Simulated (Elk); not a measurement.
Crystal: Si.

```
Si
1.0
     3.83132    0.00000    0.00000
    -1.91566    3.31802    0.00000
     0.00000    0.00000    6.33262
Si
4
Direct
  0.66667 0.33333 0.93699
  0.33333 0.66667 0.43699
  0.66667 0.33333 0.56301
  0.33333 0.66667 0.06301
```

This isn't the form of Si at room conditions, which is diamond.

Base run:

* Program: Elk 11.2.3 (patched build)
* Functional: TB-mBJ
* Potentials or basis: APW+lo
* rgkmax: 8
* k mesh: 8 × 8 × 4
* Occupations: fermi-dirac, width 0.05 eV
* Spin: no spin polarisation

Its results: band gap on the k mesh 1.07 eV, indirect (least direct gap 1.78 eV).

Q: The run is repeated on the same cell with these changes: functional from TB-mBJ to LDA. What comes out?

A: Band gap on the k mesh 0.32 eV, indirect (least direct gap 0.92 eV).

Caveats: some core charge leaks from the spheres; this is a model potential without an energy functional, so only levels have meaning (some runs).

Wall-clock times with 4 atoms in the input: LDA band structure, 9.8 s; TB-mBJ band structure, 24 s. They ran on 8 threads of AMD EPYC 9R45 (Zen 5). Launch command: `OMP_NUM_THREADS=8 elk`. The times give a sense of scale, and aren't a controlled comparison. The hosts were shared, so the times are rough.
